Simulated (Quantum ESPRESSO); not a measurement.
# Nb (Im-3m) in Quantum ESPRESSO: further runs, part 2 of 4

Quantum ESPRESSO 7.5. The steps go on from the part before.

### Step 3. Phonon dispersion, LDA

Input file pw.in:

```
&CONTROL
  calculation = 'scf'
  prefix = 'pwscf'
  outdir = './tmp'
  pseudo_dir = './pseudo'
  tprnfor = .true.
  tstress = .true.
  disk_io = 'low'
/
&SYSTEM
  ibrav = 0
  nat = 1
  ntyp = 1
  ecutwfc = 45
  ecutrho = 360
  nbnd = 12
  occupations = 'smearing'
  smearing = 'mv'
  degauss = 0.01469973
/
&ELECTRONS
  conv_thr = 2d-10
  electron_maxstep = 120
  mixing_beta = 0.5
/
ATOMIC_SPECIES
Nb    92.9064 nb_lda_v1.uspp.F.UPF
CELL_PARAMETERS angstrom
  -1.6639500000    1.6639500000    1.6639500000
   1.6639500000   -1.6639500000    1.6639500000
   1.6639500000    1.6639500000   -1.6639500000
ATOMIC_POSITIONS crystal
Nb     0.0000000000    0.0000000000    0.0000000000
K_POINTS automatic
12 12 12 0 0 0
```

Input file relax.in:

```
&CONTROL
  calculation = 'vc-relax'
  prefix = 'pwscf'
  outdir = './tmp'
  pseudo_dir = './pseudo'
  tprnfor = .true.
  tstress = .true.
  disk_io = 'low'
  nstep = 40
  forc_conv_thr = 0.0001
  etot_conv_thr = 1d-06
/
&SYSTEM
  ibrav = 0
  nat = 1
  ntyp = 1
  ecutwfc = 45
  ecutrho = 360
  nbnd = 12
  occupations = 'smearing'
  smearing = 'mv'
  degauss = 0.01469973
/
&ELECTRONS
  conv_thr = 2d-10
  electron_maxstep = 120
  mixing_beta = 0.5
/
&IONS
  ion_dynamics = 'bfgs'
/
&CELL
  cell_dynamics = 'bfgs'
  press = 0
  press_conv_thr = 0.2
/
ATOMIC_SPECIES
Nb    92.9064 nb_lda_v1.uspp.F.UPF
CELL_PARAMETERS angstrom
  -1.6639500000    1.6639500000    1.6639500000
   1.6639500000   -1.6639500000    1.6639500000
   1.6639500000    1.6639500000   -1.6639500000
ATOMIC_POSITIONS crystal
Nb     0.0000000000    0.0000000000    0.0000000000
K_POINTS automatic
12 12 12 0 0 0
```

Input file scf2.in:

```
&CONTROL
  calculation = 'scf'
  prefix = 'pwscf'
  outdir = './tmp'
  pseudo_dir = './pseudo'
  tprnfor = .true.
  tstress = .true.
  disk_io = 'low'
/
&SYSTEM
  ibrav = 0
  nat = 1
  ntyp = 1
  ecutwfc = 45
  ecutrho = 360
  nbnd = 12
  occupations = 'smearing'
  smearing = 'mv'
  degauss = 0.01469973
/
&ELECTRONS
  conv_thr = 1d-13
  electron_maxstep = 120
  mixing_beta = 0.5
  startingpot = 'file'
  startingwfc = 'file'
/
ATOMIC_SPECIES
Nb    92.9064 nb_lda_v1.uspp.F.UPF
CELL_PARAMETERS angstrom
  -1.6232515295    1.6232515295    1.6232515295
   1.6232515295   -1.6232515295    1.6232515295
   1.6232515295    1.6232515295   -1.6232515295
ATOMIC_POSITIONS crystal
Nb     0.0000000000    0.0000000000    0.0000000000
K_POINTS automatic
12 12 12 0 0 0
```

Input file ph.in:

```
phonon_bands of Nb
&INPUTPH
  prefix = 'pwscf'
  outdir = './tmp'
  tr2_ph = 1d-18
  fildyn = 'dyn'
  niter_ph = 90
  alpha_mix(1) = 0.4
  ldisp = .true.
  nq1 = 3
  nq2 = 3
  nq3 = 3
/
```

Input file q2r.in:

```
&INPUT
  fildyn = 'dyn'
  zasr = 'crystal'
  flfrc = 'fc'
/
```

Input file matdyn.in:

```
&INPUT
  asr = 'crystal'
  flfrc = 'fc'
  flfrq = 'freq'
  q_in_cryst_coord = .true.
  flvec = ' '
/
80
 0.0000000000  0.0000000000  0.0000000000
 0.0312500000 -0.0312500000  0.0312500000
 0.0625000000 -0.0625000000  0.0625000000
 0.0937500000 -0.0937500000  0.0937500000
 0.1250000000 -0.1250000000  0.1250000000
 0.1562500000 -0.1562500000  0.1562500000
 0.1875000000 -0.1875000000  0.1875000000
 0.2187500000 -0.2187500000  0.2187500000
 0.2500000000 -0.2500000000  0.2500000000
 0.2812500000 -0.2812500000  0.2812500000
 0.3125000000 -0.3125000000  0.3125000000
 0.3437500000 -0.3437500000  0.3437500000
 0.3750000000 -0.3750000000  0.3750000000
 0.4062500000 -0.4062500000  0.4062500000
 0.4375000000 -0.4375000000  0.4375000000
 0.4687500000 -0.4687500000  0.4687500000
 0.5000000000 -0.5000000000  0.5000000000
 0.4545454545 -0.4545454545  0.5000000000
 0.4090909091 -0.4090909091  0.5000000000
 0.3636363636 -0.3636363636  0.5000000000
 0.3181818182 -0.3181818182  0.5000000000
 0.2727272727 -0.2727272727  0.5000000000
 0.2272727273 -0.2272727273  0.5000000000
 0.1818181818 -0.1818181818  0.5000000000
 0.1363636364 -0.1363636364  0.5000000000
 0.0909090909 -0.0909090909  0.5000000000
 0.0454545455 -0.0454545455  0.5000000000
 0.0000000000  0.0000000000  0.5000000000
 0.0000000000  0.0000000000  0.4583333333
 0.0000000000  0.0000000000  0.4166666667
 0.0000000000  0.0000000000  0.3750000000
 0.0000000000  0.0000000000  0.3333333333
 0.0000000000  0.0000000000  0.2916666667
 0.0000000000  0.0000000000  0.2500000000
 0.0000000000  0.0000000000  0.2083333333
 0.0000000000  0.0000000000  0.1666666667
 0.0000000000  0.0000000000  0.1250000000
 0.0000000000  0.0000000000  0.0833333333
 0.0000000000  0.0000000000  0.0416666667
 0.0000000000  0.0000000000  0.0000000000
 0.0166666667  0.0166666667  0.0166666667
 0.0333333333  0.0333333333  0.0333333333
 0.0500000000  0.0500000000  0.0500000000
 0.0666666667  0.0666666667  0.0666666667
 0.0833333333  0.0833333333  0.0833333333
 0.1000000000  0.1000000000  0.1000000000
 0.1166666667  0.1166666667  0.1166666667
 0.1333333333  0.1333333333  0.1333333333
 0.1500000000  0.1500000000  0.1500000000
 0.1666666667  0.1666666667  0.1666666667
 0.1833333333  0.1833333333  0.1833333333
 0.2000000000  0.2000000000  0.2000000000
 0.2166666667  0.2166666667  0.2166666667
 0.2333333333  0.2333333333  0.2333333333
 0.2500000000  0.2500000000  0.2500000000
 0.2666666667  0.2000000000  0.2666666667
 0.2833333333  0.1500000000  0.2833333333
 0.3000000000  0.1000000000  0.3000000000
 0.3166666667  0.0500000000  0.3166666667
 0.3333333333  0.0000000000  0.3333333333
 0.3500000000 -0.0500000000  0.3500000000
 0.3666666667 -0.1000000000  0.3666666667
 0.3833333333 -0.1500000000  0.3833333333
 0.4000000000 -0.2000000000  0.4000000000
 0.4166666667 -0.2500000000  0.4166666667
 0.4333333333 -0.3000000000  0.4333333333
 0.4500000000 -0.3500000000  0.4500000000
 0.4666666667 -0.4000000000  0.4666666667
 0.4833333333 -0.4500000000  0.4833333333
 0.5000000000 -0.5000000000  0.5000000000
 0.2500000000  0.2500000000  0.2500000000
 0.2222222222  0.2222222222  0.2777777778
 0.1944444444  0.1944444444  0.3055555556
 0.1666666667  0.1666666667  0.3333333333
 0.1388888889  0.1388888889  0.3611111111
 0.1111111111  0.1111111111  0.3888888889
 0.0833333333  0.0833333333  0.4166666667
 0.0555555556  0.0555555556  0.4444444444
 0.0277777778  0.0277777778  0.4722222222
 0.0000000000  0.0000000000  0.5000000000
```

Input file matdyn_dos.in:

```
&INPUT
  asr = 'crystal'
  flfrc = 'fc'
  dos = .true.
  fldos = 'phdos'
  nk1 = 18
  nk2 = 18
  nk3 = 18
  deltaE = 1
  flvec = ' '
  flfrq = ' '
/
```

Input file matdyn_mesh.in:

```
&INPUT
  asr = 'crystal'
  flfrc = 'fc'
  flfrq = 'mesh'
  q_in_cryst_coord = .true.
  flvec = ' '
/
1000
 0.05000000  0.05000000  0.05000000
 0.05000000  0.05000000  0.15000000
 0.05000000  0.05000000  0.25000000
[... 997 further points of the even 10 x 10 x 10 mesh, shifted by half a step ...]
```

Potentials or basis: GBRV 1.5 LDA.

Launch:

```sh
$ OMP_NUM_THREADS=1 mpirun -n 4 pw.x -nk 4 -in pw.in > pw.out
$ OMP_NUM_THREADS=1 mpirun -n 4 pw.x -nk 4 -in relax.in > relax.out
$ OMP_NUM_THREADS=1 mpirun -n 4 pw.x -nk 4 -in scf2.in > scf2.out
$ OMP_NUM_THREADS=1 mpirun -n 4 ph.x -nk 4 -in ph.in > ph.out
$ OMP_NUM_THREADS=1 mpirun -n 1 q2r.x -in q2r.in > q2r.out
$ OMP_NUM_THREADS=1 mpirun -n 1 matdyn.x -in matdyn.in > matdyn.out
$ OMP_NUM_THREADS=1 mpirun -n 1 matdyn.x -in matdyn_dos.in > matdyn_dos.out
$ OMP_NUM_THREADS=1 mpirun -n 1 matdyn.x -in matdyn_mesh.in > matdyn_mesh.out
```

pw.out:

```text
This program is part of the open-source Quantum ESPRESSO suite
     for quantum simulation of materials; please cite
[... 6 lines left out ...]
     using ibrav=0 with symmetry is DISCOURAGED, use correct ibrav instead

     K-points division:     npool     =       4
     Subspace diagonalization in iterative solution of the eigenvalue problem:
     a serial algorithm will be used

     G-vector sticks info
     --------------------
     sticks:   dense  smooth     PW     G-vecs:    dense   smooth      PW
     Sum         801     399    159                14363     5089    1253

     Using Slab Decomposition

     bravais-lattice index     =            0
     lattice parameter (alat)  =       5.4463  a.u.
     unit-cell volume          =     124.3591 (a.u.)^3
     number of atoms/cell      =            1
     number of atomic types    =            1
     number of electrons       =        13.00
[... 143 lines left out ...]
     estimated scf accuracy    <       0.09139363 Ry
[... 43 lines left out ...]
     iteration #  8     ecut=    45.00 Ry     beta= 0.50
     Davidson diagonalization with overlap
     ethr =  6.44E-12,  avg # of iterations =  2.1

     End of self-consistent calculation

          k = 0.0000 0.0000 0.0000 (   627 PWs)   bands (ev):

   -37.0311 -12.4294 -12.4294 -12.4294  11.3345  17.5703  17.5703  17.5703
    20.3978  20.3978  31.3711  31.3711
[... 353 lines left out ...]
   -36.6442 -13.3066 -13.3066 -13.3066  13.6160  13.6160  22.6878  22.6878
    22.6878  26.0800  26.0800  26.0800

     the Fermi energy is    17.1760 ev

!    total energy              =    -118.08937639 Ry
     estimated scf accuracy    <          9.9E-11 Ry
     smearing contrib. (-TS)   =       0.00069346 Ry
     internal energy E=F+TS    =    -118.09006984 Ry

     The total energy is F=E-TS. E is the sum of the following terms:
     one-electron contribution =     -17.20331774 Ry
     hartree contribution      =      15.20808702 Ry
     xc contribution           =     -18.29739938 Ry
     ewald contribution        =     -97.79743974 Ry

     convergence has been achieved in   8 iterations

     Forces acting on atoms (cartesian axes, Ry/au):

     atom    1 type  1   force =     0.00000000    0.00000000    0.00000000

     Total force =     0.000000     Total SCF correction =     0.000000

     Computing stress (Cartesian axis) and pressure

          total   stress  (Ry/bohr**3)                   (kbar)     P=     -128.23
  -0.00087172   0.00000000   0.00000000         -128.23        0.00        0.00
   0.00000000  -0.00087172   0.00000000            0.00     -128.23        0.00
   0.00000000   0.00000000  -0.00087172            0.00        0.00     -128.23

=------------------------------------------------------------------------------=
   JOB DONE.
=------------------------------------------------------------------------------=
```

relax.out:

```text
This program is part of the open-source Quantum ESPRESSO suite
     for quantum simulation of materials; please cite
[... 6 lines left out ...]
     using ibrav=0 with symmetry is DISCOURAGED, use correct ibrav instead

     K-points division:     npool     =       4
[... 2597 lines left out ...]
  -0.00000170  -0.00000000  -0.00000000           -0.25       -0.00       -0.00
  -0.00000000  -0.00000170   0.00000000           -0.00       -0.25        0.00
  -0.00000000   0.00000000  -0.00000170           -0.00        0.00       -0.25

=------------------------------------------------------------------------------=
   JOB DONE.
=------------------------------------------------------------------------------=
```

Run time: 5.1 min. Hardware: 4 MPI ranks of Arm Neoverse V2, shared host; peak memory 0.28 GiB.

What came out:

```
Free energy                            : -1606.7412 eV
Relaxed volume                         : 17.11 Å³/atom
Relaxed cell                           : a = 2.812 Å, b = 2.812 Å, c = 2.812 Å, α = 109.47°, β = 109.47°, γ = 109.47°
Space group after relaxing (to 0.05 Å) : Im-3m (No. 229)
Pressure after relaxing                : 0.0 GPa
Band gap on the k mesh                 : none (metal or under the smearing width)
Highest phonon frequency               : 216 cm⁻¹
Zero-point energy                      : 0.028 eV/atom
```

Step by step:
```csv
step,energy change (eV),largest force (eV/Å),pressure (GPa),volume (Å³)
1,0.0000,0.0000,-12.82,18.43
2,-0.0551,0.0000,-1.60,17.25
3,-0.0557,0.0000,0.18,17.09
4,-0.0558,0.0000,0.00,17.11
```

Final structure:
```xyz
1
Lattice="-1.6233 1.6233 1.6233 1.6233 -1.6233 1.6233 1.6233 1.6233 -1.6233" Properties=species:S:1:pos:R:3 pbc="T T T"
Nb    0.0000    0.0000    0.0000
```

Levels at points of the mesh, in eV from the Fermi level:
```
              k point  band 2  band 3  band 4  band 5  band 6  band 7  band 8  band 9  band 10  band 11
   (0.00, 0.00, 0.00)  -29.34  -29.34  -29.34   -5.95    0.38    0.38    0.38    3.46     3.46    14.41
  (0.00, 0.00, -0.50)  -30.95  -29.84  -29.36   -3.89   -1.78    2.66    3.53    4.25     6.89    11.85
(-0.50, -0.50, -0.50)  -30.43  -30.43  -30.43   -3.98   -3.98    6.04    6.04    6.04     9.56     9.56
```

Phonon frequencies in cm⁻¹ (negative: imaginary):
```
               q point  frequencies
 (0.000, 0.000, 0.000)        0 0 0
(0.219, -0.219, 0.219)  128 128 156
(0.438, -0.438, 0.438)  210 210 212
(0.273, -0.273, 0.500)  173 183 214
 (0.000, 0.000, 0.458)  120 130 193
 (0.000, 0.000, 0.167)     66 82 83
 (0.050, 0.050, 0.050)     54 60 60
 (0.167, 0.167, 0.167)  136 136 151
 (0.283, 0.150, 0.283)  130 158 158
(0.400, -0.200, 0.400)  153 204 204
 (0.250, 0.250, 0.250)  148 148 148
 (0.056, 0.056, 0.444)  124 130 192
```

Phonon frequencies at the corners of the path (cm⁻¹, interpolated; i marks imaginary ones):
```tsv
point	frequencies
Γ	0 0 0
H	214 214 214
N	120 131 195
P	148 148 148
```

Phonon states per cell in windows of 10 cm⁻¹ (negative: imaginary):
| from (cm⁻¹) | total |
| --- | --- |
| 0 | 0.00 |
| 10 | 0.00 |
| 20 | 0.00 |
| 30 | 0.01 |
| 40 | 0.01 |
| 50 | 0.02 |
| 60 | 0.02 |
| 70 | 0.03 |
| 80 | 0.05 |
| 90 | 0.07 |
| 100 | 0.11 |
| 110 | 0.28 |
| 120 | 0.42 |
| 130 | 0.33 |
| 140 | 0.27 |
| 150 | 0.23 |
| 160 | 0.24 |
| 170 | 0.23 |
| 180 | 0.23 |
| 190 | 0.22 |
| 200 | 0.16 |
| 210 | 0.07 |

Harmonic thermodynamics per atom at this volume (zero-point energy 27.5 meV, Debye temperature from the second moment 283 K):
```csv
T (K),free energy (meV),entropy (k_B),heat capacity Cv (k_B)
50,27.2,0.32,0.88
100,23.6,1.36,2.08
200,4.0,3.06,2.72
298.15,-26.9,4.18,2.87
500,-113.8,5.69,2.95
800,-280.2,7.08,2.98
```

Caveat: the q mesh is small, so phonon branches between its points and thermal values are rough.

(Part 2 of 4 ends here.)
